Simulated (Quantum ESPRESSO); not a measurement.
# TePd (P6_3/mmc) in Quantum ESPRESSO: reference runs

Aim: a first look at TePd with PBE, on the cell as given and on a disturbed one.

Program: Quantum ESPRESSO 7.5. These are calculated values, not measurements. Logs are shortened: lines on timing, memory, paths and dates and some standing lists are left out, and cuts for length are marked.

## (1) Starting point

The structure is hexagonal, space group P6_3/mmc (No. 194). Conventional cell: a = 4.152 Å, b = 4.152 Å, c = 5.672 Å, α = 90.00°, β = 90.00°, γ = 120.00°. Around Te (site symmetry -6m2) lie 6 Pd at 2.79 Å. Around Pd (site symmetry -3m) lie 6 Te at 2.79 Å and 2 Pd at 2.84 Å.

## (2) Single point, PBE

pw.in reads:

```
&CONTROL
  calculation = 'scf'
  prefix = 'pwscf'
  outdir = './tmp'
  pseudo_dir = './pseudo'
  tprnfor = .true.
  tstress = .true.
  disk_io = 'low'
/
&SYSTEM
  ibrav = 0
  nat = 4
  ntyp = 2
  ecutwfc = 60
  ecutrho = 440
  nbnd = 33
  occupations = 'smearing'
  smearing = 'fd'
  degauss = 0.00367493
/
&ELECTRONS
  conv_thr = 8d-10
  electron_maxstep = 120
  mixing_beta = 0.5
/
ATOMIC_SPECIES
Te   127.6000 Te_pbe_v1.uspp.F.UPF
Pd   106.4200 Pd_ONCV_PBE-1.0.oncvpsp.upf
CELL_PARAMETERS angstrom
   4.1521000000    0.0000000000    0.0000000000
  -2.0760500000    3.5958240791    0.0000000000
   0.0000000000    0.0000000000    5.6719000000
ATOMIC_POSITIONS crystal
Te     0.6666666667    0.3333333333    0.7500000000
Te     0.3333333333    0.6666666667    0.2500000000
Pd     0.0000000000    0.0000000000    0.5000000000
Pd     0.0000000000    0.0000000000    0.0000000000
K_POINTS automatic
7 7 5 0 0 0
```

pp_density.in reads:

```
&INPUTPP
  prefix = 'pwscf'
  outdir = './tmp'
  filplot = 'density.dat'
  plot_num = 0
/
&PLOT
  nfile = 1
  filepp(1) = 'density.dat'
  iflag = 3
  output_format = 6
  fileout = 'density.cube'
/
```

pp_potential.in reads:

```
&INPUTPP
  prefix = 'pwscf'
  outdir = './tmp'
  filplot = 'potential.dat'
  plot_num = 11
/
&PLOT
  nfile = 1
  filepp(1) = 'potential.dat'
  iflag = 3
  output_format = 6
  fileout = 'potential.cube'
/
```

Potentials or basis: SSSP 1.3 efficiency PBE.

On the command line:

```
> OMP_NUM_THREADS=1 pw.x -in pw.in > pw.out
> OMP_NUM_THREADS=1 pp.x -in pp_density.in > pp_density.out
> OMP_NUM_THREADS=1 pp.x -in pp_potential.in > pp_potential.out
```

pw.out:

```text
This program is part of the open-source Quantum ESPRESSO suite
     for quantum simulation of materials; please cite
         "P. Giannozzi et al., J. Phys.:Condens. Matter 21 395502 (2009);
         "P. Giannozzi et al., J. Phys.:Condens. Matter 29 465901 (2017);
         "P. Giannozzi et al., J. Chem. Phys. 152 154105 (2020);
     in publications or presentations arising from this work. More details at

     Message from routine setup:
     using ibrav=0 with symmetry is DISCOURAGED, use correct ibrav instead

     G-vector sticks info
     --------------------
     sticks:   dense  smooth     PW     G-vecs:    dense   smooth      PW
     Sum        1879    1027    295                89177    36023    5495

     Using Slab Decomposition

     bravais-lattice index     =            0
     lattice parameter (alat)  =       7.8463  a.u.
     unit-cell volume          =     571.4673 (a.u.)^3
     number of atoms/cell      =            4
     number of atomic types    =            2
     number of electrons       =        48.00
     number of Kohn-Sham states=           33
     kinetic-energy cutoff     =      60.0000  Ry
     charge density cutoff     =     440.0000  Ry
     scf convergence threshold =      8.0E-10
     mixing beta               =       0.5000
     number of iterations used =            8  plain     mixing
     Exchange-correlation= PBE
                           (   1   4   3   4   0   0   0)

     celldm(1)=   7.846332  celldm(2)=   0.000000  celldm(3)=   0.000000
     celldm(4)=   0.000000  celldm(5)=   0.000000  celldm(6)=   0.000000

     crystal axes: (cart. coord. in units of alat)
               a(1) = (   1.000000   0.000000   0.000000 )
               a(2) = (  -0.500000   0.866025   0.000000 )
               a(3) = (   0.000000   0.000000   1.366032 )

     reciprocal axes: (cart. coord. in units 2 pi/alat)
               b(1) = (  1.000000  0.577350 -0.000000 )
               b(2) = (  0.000000  1.154701  0.000000 )
               b(3) = (  0.000000 -0.000000  0.732047 )

     PseudoPot. # 1 for Te read from file:
     Te_pbe_v1.uspp.F.UPF
     Pseudo is Ultrasoft + core correction, Zval =  6.0
     Generated by new atomic code, or converted to UPF format
     Using radial grid of  891 points,  5 beta functions with:
                l(1) =   0
                l(2) =   0
                l(3) =   1
                l(4) =   1
                l(5) =   2
     Q(r) pseudized with  6 coefficients,  rinner =    1.800   1.800   1.800
                                                       1.800   1.800

     PseudoPot. # 2 for Pd read from file:
     Pd_ONCV_PBE-1.0.oncvpsp.upf
     Pseudo is Norm-conserving, Zval = 18.0
     Generated using ONCVPSP code by D. R. Hamann
     Using radial grid of 1410 points,  6 beta functions with:
                l(1) =   0
                l(2) =   0
                l(3) =   1
                l(4) =   1
                l(5) =   2
                l(6) =   2

     atomic species   valence    mass     pseudopotential
     Te                6.00   127.60000     Te( 1.00)
     Pd               18.00   106.42000     Pd( 1.00)

     24 Sym. Ops., with inversion, found (12 have fractional translation)

   Cartesian axes

     site n.     atom                  positions (alat units)
         1        Te     tau(   1) = (   0.5000000   0.2886751   1.0245237  )
         2        Te     tau(   2) = (  -0.0000000   0.5773503   0.3415079  )
         3        Pd     tau(   3) = (   0.0000000   0.0000000   0.6830158  )
         4        Pd     tau(   4) = (   0.0000000   0.0000000   0.0000000  )

     number of k points=    24  Fermi-Dirac smearing, width (Ry)=  0.0037
                       cart. coord. in units 2pi/alat
        k(    1) = (   0.0000000   0.0000000   0.0000000), wk =   0.0081633
        k(    2) = (   0.0000000   0.0000000   0.1464095), wk =   0.0163265
        k(    3) = (   0.0000000   0.0000000   0.2928190), wk =   0.0163265
        k(    4) = (   0.0000000   0.1649572   0.0000000), wk =   0.0489796
        k(    5) = (   0.0000000   0.1649572   0.1464095), wk =   0.0979592
        k(    6) = (   0.0000000   0.1649572   0.2928190), wk =   0.0979592
[... 16 lines left out ...]
        k(   23) = (   0.2857143   0.4948717   0.1464095), wk =   0.0979592
        k(   24) = (   0.2857143   0.4948717   0.2928190), wk =   0.0979592

     Dense  grid:    89177 G-vectors     FFT dimensions: (  54,  54,  72)

     Smooth grid:    36023 G-vectors     FFT dimensions: (  40,  40,  54)

     Initial potential from superposition of free atoms

     starting charge      47.9989, renormalised to      48.0000
     Starting wfcs are   28 randomized atomic wfcs +    5 random wfcs

     Self-consistent Calculation

     iteration #  1     ecut=    60.00 Ry     beta= 0.50
     Davidson diagonalization with overlap
     ethr =  1.00E-02,  avg # of iterations =  5.2

     total energy              =    -559.11105240 Ry
     estimated scf accuracy    <       0.88275988 Ry

     iteration #  2     ecut=    60.00 Ry     beta= 0.50
     Davidson diagonalization with overlap
     ethr =  1.84E-03,  avg # of iterations =  2.0

     total energy              =    -559.28279580 Ry
     estimated scf accuracy    <       1.23293596 Ry

     iteration #  3     ecut=    60.00 Ry     beta= 0.50
     Davidson diagonalization with overlap
     ethr =  1.84E-03,  avg # of iterations =  2.0
[... 43 lines left out ...]
     total energy              =    -559.50317373 Ry
     estimated scf accuracy    <       0.00000002 Ry

     iteration # 10     ecut=    60.00 Ry     beta= 0.50
     Davidson diagonalization with overlap
     ethr =  4.99E-11,  avg # of iterations =  2.0

     total energy              =    -559.50317374 Ry
     estimated scf accuracy    <          1.6E-09 Ry

     iteration # 11     ecut=    60.00 Ry     beta= 0.50
     Davidson diagonalization with overlap
     ethr =  3.26E-12,  avg # of iterations =  1.5

     End of self-consistent calculation

          k = 0.0000 0.0000 0.0000 (  4503 PWs)   bands (ev):

   -71.8411 -71.8289 -37.6485 -37.5948 -37.5948 -37.5793 -37.5793 -37.4883
    -0.6042   1.7629   6.3761   7.4482   7.4482   8.4105   9.2122   9.2122
     9.6452   9.6452  10.7342  10.7342  11.7859  11.7859  12.6006  13.3737
    14.6513  14.6513  15.2121  16.2701  18.0885  18.0885  21.3764  21.3764
    21.8816

          k = 0.0000 0.0000 0.1464 (  4533 PWs)   bands (ev):

   -71.8399 -71.8300 -37.6333 -37.5934 -37.5934 -37.5808 -37.5808 -37.5037
    -0.4505   1.3953   6.9283   7.5860   7.5860   8.5747   9.2911   9.2911
     9.3141   9.3141  10.4205  10.4205  12.0889  12.3876  12.3876  12.4872
    14.5207  14.5207  15.7384  17.0156  18.1628  18.1628  20.3749  20.3749
    21.1863

          k = 0.0000 0.0000 0.2928 (  4496 PWs)   bands (ev):
[... 161 lines left out ...]
   -71.8399 -71.8300 -37.6327 -37.5954 -37.5948 -37.5825 -37.5819 -37.5034
     0.9747   1.2079   6.6731   7.3128   7.4107   8.3979   8.4932   9.2240
     9.4360   9.9485  10.0568  10.5290  10.5490  10.7171  11.0493  11.7201
    13.0201  13.7411  16.6695  18.5503  19.4452  19.6772  20.2676  21.5378
    22.0453

          k = 0.2857 0.4949 0.2928 (  4479 PWs)   bands (ev):

   -71.8368 -71.8330 -37.5930 -37.5914 -37.5908 -37.5865 -37.5859 -37.5436
     1.0644   1.1546   6.9538   7.1067   7.6409   8.1757   8.5455   8.8282
     9.6096   9.9289  10.0044  10.2192  10.4363  10.5811  10.9570  11.2558
    14.2447  14.8533  17.8555  17.9276  18.7850  19.1285  20.5119  20.6940
    21.6713

     the Fermi energy is    12.9340 ev

!    total energy              =    -559.50317374 Ry
     estimated scf accuracy    <          1.4E-11 Ry
     smearing contrib. (-TS)   =      -0.00128273 Ry
     internal energy E=F+TS    =    -559.50189101 Ry

     The total energy is F=E-TS. E is the sum of the following terms:
     one-electron contribution =    -301.21399589 Ry
     hartree contribution      =     171.35486412 Ry
     xc contribution           =     -78.76704466 Ry
     ewald contribution        =    -350.87571458 Ry

     convergence has been achieved in  11 iterations

     Forces acting on atoms (cartesian axes, Ry/au):

     atom    1 type  1   force =     0.00000000    0.00000000    0.00000000
     atom    2 type  1   force =    -0.00000000   -0.00000000    0.00000000
     atom    3 type  2   force =    -0.00000000    0.00000000    0.00000000
     atom    4 type  2   force =    -0.00000000    0.00000000   -0.00000000

     Total force =     0.000000     Total SCF correction =     0.000000

     Computing stress (Cartesian axis) and pressure

          total   stress  (Ry/bohr**3)                   (kbar)     P=       55.20
   0.00039113   0.00000000   0.00000000           57.54        0.00        0.00
   0.00000000   0.00039113   0.00000000            0.00       57.54        0.00
   0.00000000   0.00000000   0.00034356            0.00        0.00       50.54

=------------------------------------------------------------------------------=
   JOB DONE.
=------------------------------------------------------------------------------=
```

pp_potential.out:

```text
This program is part of the open-source Quantum ESPRESSO suite
     for quantum simulation of materials; please cite
         "P. Giannozzi et al., J. Phys.:Condens. Matter 21 395502 (2009);
         "P. Giannozzi et al., J. Phys.:Condens. Matter 29 465901 (2017);
         "P. Giannozzi et al., J. Chem. Phys. 152 154105 (2020);
     in publications or presentations arising from this work. More details at

     IMPORTANT: XC functional enforced from input :
     Exchange-correlation= PBE
                           (   1   4   3   4   0   0   0)
     Any further DFT definition will be discarded
     Please, verify this is what you really want

     G-vector sticks info
     --------------------
     sticks:   dense  smooth     PW     G-vecs:    dense   smooth      PW
     Sum        1879    1027    295                89177    36023    5495

     Using Slab Decomposition

     Calling punch_plot, plot_num =  11
     Writing data to file  potential.dat
     Reading data from file  potential.dat

     Writing data to be plotted to file potential.cube
     Plot Type: 3D                     Output format: Gaussian cube

=------------------------------------------------------------------------------=
   JOB DONE.
=------------------------------------------------------------------------------=
```

Run time: 64 s. Hardware: 1 thread of Arm Neoverse V2, shared host; peak memory 0.29 GiB.

Results:

* Free energy: -7612.4285 eV
* Pressure: 5.5 GPa
* Band gap on the k mesh: none (metal or under the smearing width)

## (3) Single point, PBE (atoms moved at random, drawn with an rms of 0.05 Å)

pw.in: that of step 2 with these lines changed.

```diff
@@ -7,3 +7,3 @@
   tstress = .true.
-  disk_io = 'low'
+  disk_io = 'nowf'
 /
@@ -33,6 +33,6 @@
 ATOMIC_POSITIONS crystal
-Te     0.6666666667    0.3333333333    0.7500000000
-Te     0.3333333333    0.6666666667    0.2500000000
-Pd     0.0000000000    0.0000000000    0.5000000000
-Pd     0.0000000000    0.0000000000    0.0000000000
+Te     0.6694350000    0.3372750000    0.7489340000
+Te     0.3354670000    0.6674640000    0.2435080000
+Pd     0.0152850000    0.0117230000    0.5087570000
+Pd    -0.0135870000    0.0046490000    0.0005150000
 K_POINTS automatic
```

Potentials or basis: SSSP 1.3 efficiency PBE.

On the command line:

```
> OMP_NUM_THREADS=1 pw.x -in pw.in > pw.out
```

It took 5.2 min on 1 thread of Arm Neoverse V2, shared host; peak memory 0.52 GiB.

It converged, with:

```yaml
Free_energy: -7612.3983 eV
Pressure: 5.8 GPa
Largest_force: 0.496 eV/Å
Band_gap_on_the_k_mesh: none (metal or under the smearing width)
```

Forces in eV/Å, atoms in the order of the input:
```
Te  -0.046  0.093  0.046
Te  -0.147  0.093  0.281
Pd  -0.080 -0.129 -0.472
Pd   0.273 -0.057  0.145
```

Stress tensor (GPa, compression positive):
```
 6.11  0.22  0.02
 0.22  5.98 -0.02
 0.02 -0.02  5.23
```

Levels at points of the mesh, in eV from the Fermi level:
```csv
k point,band 21,band 22,band 23,band 24,band 25,band 26,band 27,band 28
"(0.00, 0.00, 0.00)",-1.11,-1.09,-0.34,0.44,1.70,1.73,2.30,3.33
```
